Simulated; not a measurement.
TiPbO₃: moving Pb off its site

TiPbO₃, P4mm, a = 3.839 Å, c = 4.779 Å. The structure is a COD entry; whether it is the stable form wasn't checked. The program: PBE, PAW, 420 eV, Γ-centred 8×8×6 mesh on 5 atoms, Gaussian smearing 0.05 eV; no spin polarisation.

```
CELL_PARAMETERS angstrom
3.83936 0.00000 0.00000
0.00000 3.83936 0.00000
0.00000 0.00000 4.77895
ATOMIC_POSITIONS crystal
Ti 0.50000 0.50000 0.51640
Pb 0.00000 0.00000 0.95751
O 0.50000 0.50000 0.15229
O 0.50000 0.00000 0.62750
O 0.00000 0.50000 0.62750
```

Atom 2 (Pb) moves by x along the unit vector (-0.773, 0.000, -0.635), with its periodic images; all else is held. y is the free energy of the cell over the start, F the force along the path summed over the moved atoms.

```tsv
x (Å)	y (meV)	F (eV/Å)
-0.600	?	?
-0.300	147.4	0.86
0.000	0.0	0.00
0.150	60.5	-0.89
0.450	841.3	-5.09
0.600	1929.1	-9.88
```

**Question.** Fit y = c2 x² + c3 x³ + c4 x⁴ to the energies of the other rows, give the force constant, and predict energy and force of the missing row.

**Answer.** Least squares on the rows shown. y = 1954.1 x² + 2587.4 x³ + 5142.2 x⁴. The force constant is 2 c2 = 3.91 eV/Å² (for all images moving together, not for a lone atom). The force −dy/dx at the missing row is 3.99 eV/Å (computed 1.48). At x = -0.600 the fit asked for gives 811.0 meV. The run gave 492.8 meV, so the fit is 318.2 meV too high, 16 % of the span of the series, against an rms of 2.7 meV on the fitted rows. The row lies outside the fitted range. With a term in x⁵ added, a fit to the same known rows (none to spare) predicts 274.3 meV, a smaller miss on the other side.

Spin–orbit coupling is left out, which can shift energies with elements as heavy as these.

Cost: 6 runs of about 2.1 core-minutes in all, on AMD EPYC 7R43 (Zen 3) (shared hosts).